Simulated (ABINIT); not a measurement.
# HgS (P3_221) in ABINIT: notebook

Aim: see how the results for HgS move with the level of theory and the settings. Levels: PBEsol, r2SCAN. Tasks: band structure.

All numbers are computed with ABINIT 10.8.3 (patched build); they aren't measurements. Logs are shortened: lines on timing, memory, paths and dates and some standing lists are left out, and cuts for length are marked. The log counts tension as positive stress, the text compression.

## (1) The crystal as given

Symmetry: P3_221, No. 154, trigonal system. Conventional cell: a = 4.145 Å, b = 4.145 Å, c = 9.496 Å, α = 90.00°, β = 90.00°, γ = 120.00°. Around Hg (site symmetry 2) lie 2 S at 2.37 Å. Around S (site symmetry 2) lie 2 Hg at 2.37 Å.

Measurements of this composition are mostly on another form, of space group No. 152.

## (2) Band structure, PBEsol

Input file run.abi:

```
# Datasets: ground state, then fixed potential
ndtset 2

# Pseudopotentials
pp_dirpath "./"
pseudos "Hg.GGA_PBE-JTH.xml, S.GGA_PBE-JTH.xml"

# Structure
acell 3*1.0
rprim
     7.8329147866     0.0000000000     0.0000000000
    -3.9164573933     6.7835031909     0.0000000000
     0.0000000000     0.0000000000    17.9448392794
ntypat 2
znucl 80 16
natom 6
typat 1 1 1 2 2 2
xcart
     1.0973913616     1.9007375941     0.0000000000
    -2.8190660317     4.8827655968     5.9816130926
     5.6381320634     0.0000000000    11.9632261869
     2.0017013737     3.4670484809     8.9724196397
    -1.9147560196     3.3164547100    14.9540327323
     3.8295120392     0.0000000000     2.9908065472

# Plane-wave basis
ecut 20.0
pawecutdg 40.0
pawxcdev 0

# Exchange and correlation
ixc -116133

# Bands and occupations
occopt 3
tsmear 0.05 eV

# SCF cycle
nstep 100

# Output
iomode 3
prtwf 0
prteig 0
prtebands 0
enunit 1
prtden1 1

# Dataset 1
kptopt1 1
ngkpt1 8 8 3
nshiftk1 1
shiftk1 0.0 0.0 0.0
nband1 33
tolvrs1 1.0e-9

# Dataset 2: bands along G-M-K-G-A-L-H-A
iscf2 -2
getden2 1
nband2 39
nbdbuf2 4
tolwfr2 1.0e-11
kptopt2 -7
ndivsm2 8
prteig2 1
kptbounds2
     0.0000000000     0.0000000000     0.0000000000
     0.5000000000     0.0000000000     0.0000000000
     0.3333333333     0.3333333333     0.0000000000
     0.0000000000     0.0000000000     0.0000000000
     0.0000000000     0.0000000000     0.5000000000
     0.5000000000     0.0000000000     0.5000000000
     0.3333333333     0.3333333333     0.5000000000
     0.0000000000     0.0000000000     0.5000000000
```

Potentials or basis: JTH PAW PBE v2.0.

Launch:

```
$ abinit run.abi > log 2>&1
```

run.abo:

```text
.Version 10.8.3 of ABINIT
 DATASET    1 : space group P3_2 2 1 (#154); Bravais hP (primitive hexag.)
================================================================================
 Values of the parameters that define the memory need for DATASET  1.
     intxc =       0    ionmov =       0      iscf =      17    lmnmax =      18
     lnmax =       6     mgfft =      75  mpssoang =       3    mqgrid =    5109
     natom =       6  nloc_mem =       2    nspden =       1   nspinor =       1
    nsppol =       1      nsym =       6    n1xccc =       1    ntypat =       2
    occopt =       3   xclevel =       2
       mpw =        4098          nfft =       76800          nkpt =          25
 PAW method is used; the additional fine FFT grid is defined by:
   mgfftf=       108    nfftf =    248832
================================================================================
================================================================================

 DATASET    2 : space group P3_2 2 1 (#154); Bravais hP (primitive hexag.)
================================================================================
 Values of the parameters that define the memory need for DATASET  2.
     intxc =       0    ionmov =       0      iscf =      -2    lmnmax =      18
     lnmax =       6     mgfft =      75  mpssoang =       3    mqgrid =    5109
     natom =       6  nloc_mem =       2    nspden =       1   nspinor =       1
    nsppol =       1      nsym =       6    n1xccc =       1    ntypat =       2
    occopt =       3   xclevel =       2
       mpw =        4122          nfft =       76800          nkpt =         123
 PAW method is used; the additional fine FFT grid is defined by:
   mgfftf=       108    nfftf =    248832
================================================================================
================================================================================

--------------------------------------------------------------------------------
------------- Echo of variables that govern the present computation ------------
--------------------------------------------------------------------------------
 -outvars: echo values of preprocessed input variables --------
            acell      1.0000000000E+00  1.0000000000E+00  1.0000000000E+00 Bohr
              amu      2.00590000E+02  3.20660000E+01
             ecut      2.00000000E+01 Hartree
           enunit           1
           getden1          0
           getden2          1
             iscf1         17
             iscf2         -2
                       outvar_i_n : Printing only first  50 k-points.
              ixc     -116133
           jdtset        1    2
                       outvar_i_n : Printing only first  50 k-points.
           kptopt1          1
           kptopt2         -7
         kptrlatt        8    0    0      0    8    0      0    0    3
          kptrlen1     5.38345178E+01
          kptrlen2     3.00000000E+01
            natom           6
            nband1         33
            nband2         39
           nbdbuf1          0
           nbdbuf2          4
           ndtset           2
           ndivsm1          0
           ndivsm2          8
            ngfft          32      32      75
          ngfftdg          48      48     108
             nkpt1         25
             nkpt2        123
            nstep         100
             nsym           6
           ntypat           2
           occopt           3
        pawecutdg      4.00000000E+01 Hartree
         pawxcdev           0
        prtebands           0
           prteig1          0
           prteig2          1
            prtwf           0
            rprim      7.8329147866E+00  0.0000000000E+00  0.0000000000E+00
                      -3.9164573933E+00  6.7835031909E+00  0.0000000000E+00
                       0.0000000000E+00  0.0000000000E+00  1.7944839279E+01
           shiftk1     0.00000000E+00  0.00000000E+00  0.00000000E+00
           shiftk2     5.00000000E-01  5.00000000E-01  5.00000000E-01
          spgroup         154
           tolvrs1     1.00000000E-09
           tolvrs2     0.00000000E+00
           tolwfr1     0.00000000E+00
[... 1898 lines left out ...]
 -3.0899E-02  7.0955E-03  7.0955E-03  7.5649E-02  7.9254E-02  7.9254E-02
  1.2419E-01  1.2636E-01  1.2636E-01  2.1064E-01  2.1064E-01  2.3284E-01
  3.0214E-01  3.4090E-01  3.4090E-01  3.6843E-01  3.6843E-01  4.0246E-01
  4.3859E-01  4.3864E-01  4.5698E-01

--- !ResultsGS
iteration_state: {dtset: 2, }
comment   : Summary of ground state results
lattice_vectors:
- [  7.8329148,   0.0000000,   0.0000000, ]
- [ -3.9164574,   6.7835032,   0.0000000, ]
- [  0.0000000,   0.0000000,  17.9448393, ]
lattice_lengths: [   7.83291,    7.83291,   17.94484, ]
lattice_angles: [ 90.000,  90.000, 120.000, ] # degrees, (23, 13, 12)
lattice_volume:   9.5349190E+02
convergence: {deltae:  0.000E+00, res2:  0.000E+00, residm:  9.999E-12, diffor:  0.000E+00, }
etotal    :  -1.57710175E+02
entropy   :   0.00000000E+00
fermie    :   1.54467867E-01
cartesian_stress_tensor: null
pressure_GPa: null
xred      :
- [  2.8020E-01,   2.8020E-01,   1.8576E-12, Hg]
- [ -2.5484E-17,   7.1980E-01,   3.3333E-01, Hg]
- [  7.1980E-01,  -4.6259E-17,   6.6667E-01, Hg]
- [  5.1110E-01,   5.1110E-01,   5.0000E-01,  S]
- [ -2.5484E-17,   4.8890E-01,   8.3333E-01,  S]
- [  4.8890E-01,  -4.6259E-17,   1.6667E-01,  S]
cartesian_forces: null
force_length_stats: {min: null, max: null, mean: null, }
...

 Integrated electronic density in atomic spheres:
 ------------------------------------------------
 Atom  Sphere_radius  Integrated_density
    1        2.40020          9.97721304
    2        2.40020          9.97721304
    3        2.40020          9.97721304
    4        1.90380          3.52128663
    5        1.90380          3.52128663
    6        1.90380          3.52128663

================================================================================

 ----iterations are completed or convergence reached----

 Mean square residual over all n,k,spin=   70.867E-13; max=  99.992E-13
 reduced coordinates (array xred) for    6 atoms
       0.280200000000      0.280200000000      0.000000000002
      -0.000000000000      0.719800000000      0.333333333335
       0.719800000000     -0.000000000000      0.666666666669
       0.511100000000      0.511100000000      0.500000000002
      -0.000000000000      0.488900000000      0.833333333335
       0.488900000000     -0.000000000000      0.166666666669

 cartesian coordinates (angstrom) at end:
    1      0.58071449960877     1.00582701801813     0.00000000001764
    2     -1.49178549899215     2.58384827825865     3.16533333119540
    3      2.98357099798429    -0.00000000000000     6.33066666237317
    4      1.05925474928553     1.83468304392811     4.74799999678429
    5     -1.01324524931539     1.75499225234868     7.91333332796205
    6      2.02649049863078    -0.00000000000000     1.58266666560652
 length scales=  1.000000000000  1.000000000000  1.000000000000 bohr
              =  0.529177210544  0.529177210544  0.529177210544 angstroms
 Eigenvalues (   eV  ) for nkpt= 123  k points:
 kpt#   1, nband= 39, wtk=  1.00000, kpt=  0.0000  0.0000  0.0000 (reduced coord)
  -9.90064   -8.92104   -8.92104   -3.85980   -3.85980   -3.38662   -3.34826   -3.34826
  -3.02888   -2.90886   -2.82158   -2.82158   -2.55506   -2.55506   -2.45268   -2.45268
  -2.39268   -2.38472   -0.73207   -0.73207    1.58586    2.01744    2.03686    2.03686
   3.13247    3.44423    3.44423    4.81850    6.70794    6.70794    8.29334    8.29334
   9.03078    9.99621    9.99621   10.94456   11.96016   12.72050   12.72068
 kpt#   2, nband= 39, wtk=  1.00000, kpt=  0.0238  0.0000  0.0000 (reduced coord)
  -9.89781   -8.92063   -8.91980   -3.86167   -3.86065   -3.38684   -3.34674   -3.34181
  -3.02831   -2.90830   -2.82121   -2.82091   -2.55554   -2.55497   -2.45470   -2.45217
  -2.39072   -2.38451   -0.73125   -0.72878    1.57991    1.84095    2.03602    2.19337
   3.12539    3.43034    3.43822    4.82338    6.72756    6.72986    8.26110    8.27873
   9.03794    9.98536    9.99846   10.95510   11.94899   12.67582   12.71674
 kpt#   3, nband= 39, wtk=  1.00000, kpt=  0.0476  0.0000  0.0000 (reduced coord)
  -9.88934   -8.91946   -8.91613   -3.86704   -3.86306   -3.38592   -3.34206   -3.32475
  -3.02674   -2.90665   -2.82006   -2.81890   -2.55697   -2.55467   -2.46011   -2.45067
  -2.38544   -2.38386   -0.72885   -0.71902    1.56150    1.64394    2.03335    2.32915
   3.10345    3.39087    3.42188    4.84113    6.78290    6.79247    8.17204    8.23696
[... 707 lines left out ...]
   3.30232    3.34007    3.46815    5.76717    5.77850    6.46426    8.11976    9.21331
   9.29677    9.92777   10.04048   10.83122   11.90348   11.99971   12.35670
 kpt# 122, nband= 39, wtk=  1.00000, kpt=  0.0139  0.0139  0.5000 (reduced coord)
  -9.61942   -9.61886   -8.43570   -4.46870   -3.49965   -3.49695   -3.21246   -3.04294
  -3.03920   -3.01637   -2.84102   -2.83922   -2.53693   -2.51744   -2.48628   -2.48311
  -2.37126   -2.37111   -0.83994    0.18363    0.19341    2.04222    2.14592    2.16909
   3.35315    3.41303    3.45287    5.73997    5.74379    6.36969    8.19487    9.26104
   9.28247    9.99841   10.03087   10.91423   11.92814   11.96109   12.38303
 kpt# 123, nband= 39, wtk=  1.00000, kpt=  0.0000  0.0000  0.5000 (reduced coord)
  -9.62154   -9.62154   -8.43495   -4.47017   -3.50049   -3.50049   -3.21241   -3.04014
  -3.04014   -3.01930   -2.84055   -2.84055   -2.53725   -2.51356   -2.48661   -2.48661
  -2.37124   -2.37124   -0.84080    0.19308    0.19308    2.05850    2.15662    2.15662
   3.37949    3.43844    3.43844    5.73176    5.73176    6.33581    8.22176    9.27637
   9.27637   10.02554   10.02554   10.95154   11.93470   11.93588   12.43512

== END DATASET(S) ==============================================================
================================================================================

 -outvars: echo values of variables after computation  --------
            acell      1.0000000000E+00  1.0000000000E+00  1.0000000000E+00 Bohr
           etotal1    -1.5771017492E+02
            fcart1     3.3304174327E-05  5.7684522039E-05 -1.0003415397E-29
                       3.3304174327E-05 -5.7684522039E-05 -1.0003415397E-29
                      -6.6608348654E-05 -3.2512537594E-19 -1.0003415397E-29
                      -2.6729633260E-03 -4.6297082873E-03  5.0017076985E-29
                      -2.6729633260E-03  4.6297082873E-03 -7.0023907779E-29
                       5.3459266519E-03  7.6076447420E-19  5.0017076985E-29
            rprim      7.8329147866E+00  0.0000000000E+00  0.0000000000E+00
                      -3.9164573933E+00  6.7835031909E+00  0.0000000000E+00
                       0.0000000000E+00  0.0000000000E+00  1.7944839279E+01
           strten1    -2.7598726127E-05 -2.7598726189E-05 -3.2216639057E-05
                       0.0000000000E+00  0.0000000000E+00  0.0000000000E+00
           xangst      5.8071449961E-01  1.0058270180E+00  1.7639481419E-11
                      -1.4917854990E+00  2.5838482783E+00  3.1653333312E+00
                       2.9835709980E+00 -1.6605584020E-16  6.3306666624E+00
                       1.0592547493E+00  1.8346830439E+00  4.7479999968E+00
                      -1.0132452493E+00  1.7549922523E+00  7.9133333280E+00
                       2.0264904986E+00 -1.6605584020E-16  1.5826666656E+00
             xred      2.8020000000E-01  2.8020000000E-01  1.8575696537E-12
                      -2.5484124516E-17  7.1980000000E-01  3.3333333334E-01
                       7.1980000000E-01 -4.6259292693E-17  6.6666666667E-01
                       5.1110000000E-01  5.1110000000E-01  5.0000000000E-01
                      -2.5484124516E-17  4.8890000000E-01  8.3333333334E-01
                       4.8890000000E-01 -4.6259292693E-17  1.6666666667E-01
 Calculation completed.
```

Run time: 15 min. Hardware: 1 thread of Arm Neoverse V2, shared host; peak memory 0.47 GiB.

Results:

| Item | Value |
| --- | --- |
| Free energy | -4291.5125 eV |
| Pressure | 0.9 GPa |
| Largest force | 0.275 eV/Å |
| Band gap on the k mesh | 1.34 eV, indirect (least direct gap 1.37 eV) |
| Band gap along the path | 1.34 eV, indirect (least direct gap 1.37 eV) |
| Valence electrons inside the program's atomic spheres | Hg 9.98; S 3.52 |

Forces in eV/Å, atoms in the order of the input:
```
Hg   0.002  0.003  0.000
Hg   0.002 -0.003  0.000
Hg  -0.003  0.000  0.000
S   -0.137 -0.238  0.000
S   -0.137  0.238  0.000
S    0.275  0.000  0.000
```

Levels at the corners of the path, in eV from the valence-band top:
| point | band 23 | band 24 | band 25 | band 26 | band 27 | band 28 | band 29 | band 30 | band 31 | band 32 |
| --- | --- | --- | --- | --- | --- | --- | --- | --- | --- | --- |
| Γ | -1.44 | -1.44 | -0.34 | -0.03 | -0.03 | 1.34 | 3.23 | 3.23 | 4.82 | 4.82 |
| M | -2.58 | -2.06 | -1.13 | -0.76 | -0.67 | 1.66 | 2.91 | 2.95 | 3.29 | 5.45 |
| K | -2.68 | -2.68 | -1.36 | -0.84 | -0.84 | 2.35 | 2.69 | 2.69 | 5.49 | 5.51 |
| Γ | -1.44 | -1.44 | -0.34 | -0.03 | -0.03 | 1.34 | 3.23 | 3.23 | 4.82 | 4.82 |
| A | -1.32 | -1.32 | -0.10 | -0.04 | -0.04 | 2.26 | 2.26 | 2.86 | 4.75 | 5.80 |
| L | -2.16 | -1.85 | -1.78 | -0.76 | -0.70 | 1.95 | 2.63 | 3.02 | 3.97 | 4.99 |
| H | -2.62 | -2.07 | -2.01 | -2.01 | -0.61 | 2.66 | 3.33 | 3.33 | 4.82 | 4.82 |
| A | -1.32 | -1.32 | -0.10 | -0.04 | -0.04 | 2.26 | 2.26 | 2.86 | 4.75 | 5.80 |

Caveat: the PAW data sets were made with another functional, which shifts forces and pressure a little; spin-orbit coupling is left out, which moves the levels of the heavy elements.

## (3) Band structure, r2SCAN

Changes to run.abi since step 2:

```diff
@@ -26,8 +26,9 @@
 # Plane-wave basis
-ecut 20.0
-pawecutdg 40.0
-pawxcdev 0
+ecut 24.0
+pawecutdg 46.0
 
 # Exchange and correlation
-ixc -116133
+ixc -497498
+usekden 1
+pawxcdev 0
 
@@ -47,2 +48,3 @@
 prtden1 1
+prtkden1 1
 
@@ -50,3 +52,3 @@
 kptopt1 1
-ngkpt1 8 8 3
+ngkpt1 6 6 2
 nshiftk1 1
@@ -54,3 +56,3 @@
 nband1 33
-tolvrs1 1.0e-9
+tolvrs1 1.0e-7
 
@@ -59,2 +61,3 @@
 getden2 1
+getkden2 1
 nband2 39
```

Potentials or basis: JTH PAW PBE v2.0.

Launch:

```
$ abinit run.abi > log 2>&1
```

It took 45 min on 1 thread of Arm Neoverse V2, shared host; peak memory 0.62 GiB.

Results (log left out):

```
Free energy                                           : 14.2738 eV
Pressure                                              : 2.8 GPa
Largest force                                         : 0.302 eV/Å
Band gap on the k mesh                                : 1.73 eV, direct
Band gap along the path                               : 1.69 eV, indirect (least direct gap 1.73 eV)
Valence electrons inside the program's atomic spheres : Hg 9.98; S 3.54
```

Forces in eV/Å, atoms in the order of the input:
```
Hg  -0.012 -0.021  0.000
Hg  -0.012  0.021  0.000
Hg   0.024  0.000  0.000
S   -0.151 -0.261  0.000
S   -0.151  0.261  0.000
S    0.302  0.000  0.000
```

Stress tensor (GPa, compression positive):
```
2.67 0.00 0.00
0.00 2.67 0.00
0.00 0.00 3.18
```

Levels at the corners of the path, in eV from the valence-band top:
```
point  band 25  band 26  band 27  band 28  band 29  band 30
    Γ    -0.37    -0.03    -0.03     1.69     3.76     3.76
    M    -1.13    -0.76    -0.68     2.07     3.35     3.39
    K    -1.37    -0.83    -0.83     2.80     3.10     3.10
    Γ    -0.37    -0.03    -0.03     1.69     3.76     3.76
    A    -0.11    -0.04    -0.04     2.67     2.67     3.44
    L    -1.78    -0.74    -0.70     2.36     2.98     3.53
    H    -1.99    -1.99    -0.58     3.03     3.73     3.73
    A    -0.11    -0.04    -0.04     2.67     2.67     3.44
```

Caveat: totals of a meta-GGA on PAW files have another zero than those of a GGA; the PAW data sets were made with another functional, which shifts forces and pressure a little; spin-orbit coupling is left out, which moves the levels of the heavy elements. r2SCAN opens gaps a little over a GGA but as a rule still falls short of measured ones.
